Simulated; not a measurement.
Level of theory: DFT PBE, scalar-relativistic, plane waves, PAW. Cutoff 420 eV, Γ-centred meshes of about 0.25 Å⁻¹ or finer for metals and 0.3 Å⁻¹ for insulators (2π included), Gaussian smearing. Collinear spin where magnetic atoms keep a moment.

A is a structure of TiCr₂ on record, a cell as deposited in COD. B is the lowest cell that a search over 20 trial structures found, relaxed at this level.

A. Space group P6_3/mmc (No. 194), hexagonal, a = 4.932 Å, c = 8.005 Å. Ti has 12 Cr at 2.88–2.89 Å and 4 Ti at 3.00–3.02 Å; Cr on a site of symmetry mm2 is surrounded by 6 Cr at 2.46–2.47 Å and 6 Ti at 2.88–2.89 Å; Cr on a site of symmetry -3m is surrounded by 6 Cr at 2.46 Å and 6 Ti at 2.89 Å.

B. Space group Fd-3m (No. 227), cubic, a = 6.860 Å. Ti has 12 Cr at 2.84 Å and 4 Ti at 2.97 Å; around Cr lie 6 Cr at 2.43 Å and 6 Ti at 2.84 Å.

Problem. Relax A in the same way. Is it the structure of B, and which is lower?

Solution. The two differ. A relaxes to P6_3/mmc (No. 194), 17 meV/atom higher than B; its volume changes by −4.3 % to 13.45 Å³/atom. A ends with no moments, B has no moments. The search missed it. A cell on record that lies higher can be a polymorph of other temperatures or pressures, or show the functional's error.

The k mesh leaves some 4 meV/atom of noise in the energy of each metallic cell. A magnetic state wasn't ruled out in cells without spin, among them P6_3/mmc, Fd-3m. Some candidate types were left out of the draw beforehand, so a known form may be missing.

Time and hardware: of two of the runs behind this (PBE cell relaxation; inputs of 6 to 12 atoms), the shorter needed 29 s of wall time and the longer 2.2 min, on one thread of Arm Neoverse V2. Launch command: `dft run input.yaml --threads 1 --pin off --max-ram 2560MiB --backend cpu --events-out ev --progress --plain --runs-dir out`. The hosts were shared with other jobs. The program was a development build.
